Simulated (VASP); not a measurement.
Runs of VASP 6.6.1 on AlIr. Symmetry: Pm-3m, No. 221, cubic system. The conventional cell has a = 3.053 Å, b = 3.053 Å, c = 3.053 Å, α = 90.00°, β = 90.00°, γ = 90.00°. Around Al (site symmetry m-3m) lie 8 Ir at 2.64 Å. Ir (site symmetry m-3m) has 8 Al at 2.64 Å as nearest neighbours. The cell comes from a database or a generator and needn't be the stable form of this composition.

```csv
cell,gap on the mesh (eV),pressure (GPa)
"Pm-3m, 14.23 Å³/atom",none,-7.7
"Pm-3m, 13.16 Å³/atom",none,10.5
"Pm-3m, 13.7 Å³/atom",none,(a)
"Pm-3m, 12.89 Å³/atom",none,16.6
```

Alike in all rows: task single point; level PBE; potentials or basis VASP PAW PBE potentials, release 64 (Al, Ir); no spin polarisation; k mesh 8 × 8 × 8; cutoff (eV) 520; smearing fermi-dirac 0.01 eV.

Question: Estimate the missing entries.

Answer: (a) 0.4.

Caveats: so large a pressure means that the cell lies far from this level's equilibrium, or that cutoff or potentials fall short (some runs).

A k mesh can miss the band edges, and the runs leave out spin-orbit coupling on Ir.

A gap of «none» marks a metal or a gap under the smearing width.

Time and hardware: 4 timed runs behind this (PBE single point; inputs of 2 atoms) took 3.9 to 4.5 s of wall time each, on one MPI rank of Intel Xeon 6975P-C (Granite Rapids). Launch command: `mpirun -np 1 vasp_std > vasp.out`. The hosts were shared with other jobs, which can slow a run.
